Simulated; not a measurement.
ZrRh: tetragonal deformation path

These are results of DFT LDA, scalar-relativistic, plane waves, PAW, not measurements. Settings: plane waves to 420 eV, k-mesh 20×20×20 (Γ-centred), Gaussian smearing 0.15 eV. No spin polarisation. Energies are free energies at this smearing, counted from the undisturbed cell; pressure is positive in compression.

The undisturbed cell (relaxed at this level; with this scan's settings it stands at 0.1 GPa; it needn't be the usual structure):

```
Zr Rh
1.0
     3.22842    0.00000    0.00000
     0.00000    3.22842    0.00000
     0.00000    0.00000    3.22842
Zr Rh
1 1
Direct
  0.50000 0.50000 0.50000
  0.00000 0.00000 0.00000
```

At fixed volume and fractional coordinates, lengths along (0.000, 0.000, 1.000) are scaled against those across it; ρ is that ratio over its starting value. The cell is metallic on the mesh throughout.

```tsv
ρ	ΔE (meV/atom)
0.707	405.4
0.850	37.4
1.000	0.0
1.200	32.4
1.414	196.4
```

**Question.** Predict the pressure (GPa) at each point.

**Answer.**
| ρ | pressure (GPa) |
| --- | --- |
| 0.707 | 4.3 |
| 0.850 | -0.2 |
| 1.000 | 0.1 |
| 1.200 | -1.3 |
| 1.414 | -3.3 |

Timing: 5 of the runs behind this (LDA single point; inputs of 2 atoms) needed 9.5 to 27 s of wall time each (median 22 s), on one thread (processor not recorded). The program was a development build.
